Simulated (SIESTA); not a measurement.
Crystal: BiTe3.

```
Bi Te
1.0
     2.15840    1.24615    8.29153
    -2.15840    1.24615    8.29153
     0.00000   -2.49230    8.29153
Bi Te
1 3
Direct
  0.60743 0.60743 0.60743
  0.19482 0.19482 0.19482
  0.02272 0.02272 0.02272
  0.77652 0.77652 0.77652
```

The cell comes from a database or a generator and needn't be the stable form of this composition.

| Quantity | Value |
| --- | --- |
| Program | SIESTA 5.4.2 |
| Task | single point |
| Functional | PBE |
| Potentials or basis | PseudoDojo 0.4 standard (PBE files) |
| Basis | DZP (energy shift 0.003 Ry; two zetas on semicore shells) |
| Grid cutoff | 500 Ry |
| Energy shift | 0.003 Ry |
| k mesh | 7 × 7 × 7 |
| Occupations | fermi-dirac, width 0.05 eV |
| Spin | no spin polarisation |

On this cell: pressure 0.9 GPa; largest force 0.094 eV/Å; band gap on the k mesh none (metal or under the smearing width).

The same run follows on a disturbed copy (atoms moved at random, drawn with an rms of 0.05 Å):

```
CELL_PARAMETERS angstrom
2.15840 1.24615 8.29153
-2.15840 1.24615 8.29153
0.00000 -2.49230 8.29153
ATOMIC_POSITIONS crystal
Bi 0.59955 0.61744 0.60322
Te 0.21112 0.18610 0.18886
Te 0.01538 0.02552 0.02729
Te 0.76983 0.77415 0.79107
```

Q: What does the disturbed cell give?

A: The energy (extrapolated to zero smearing) moves by +4.0 meV/atom; pressure 1.0 GPa; largest force 0.251 eV/Å; band gap on the k mesh none (metal or under the smearing width).

Forces in eV/Å, atoms in the order of the input:
```
Bi   0.129 -0.063  0.206
Te  -0.179 -0.049  0.036
Te   0.057  0.075 -0.020
Te  -0.007  0.036 -0.220
```

Stress tensor (GPa, compression positive):
```
 0.85 -0.28  0.55
-0.28  0.91  0.12
 0.55  0.12  1.17
```

Caveats: spin-orbit coupling is left out, which moves the levels of the heavy elements; the basis of atomic orbitals isn't converged, which shifts pressures, moduli and gaps.

Of two timed runs behind this (PBE single point; inputs of 4 atoms), the shorter took 3.7 min of wall time and the longer 3.8 min, on one thread of Intel Xeon Platinum 8488C (Sapphire Rapids). Launch command of the longer: `siesta < BiTe3.fdf > BiTe3.out 2>&1`. The hosts were shared with other jobs, which can slow a run.
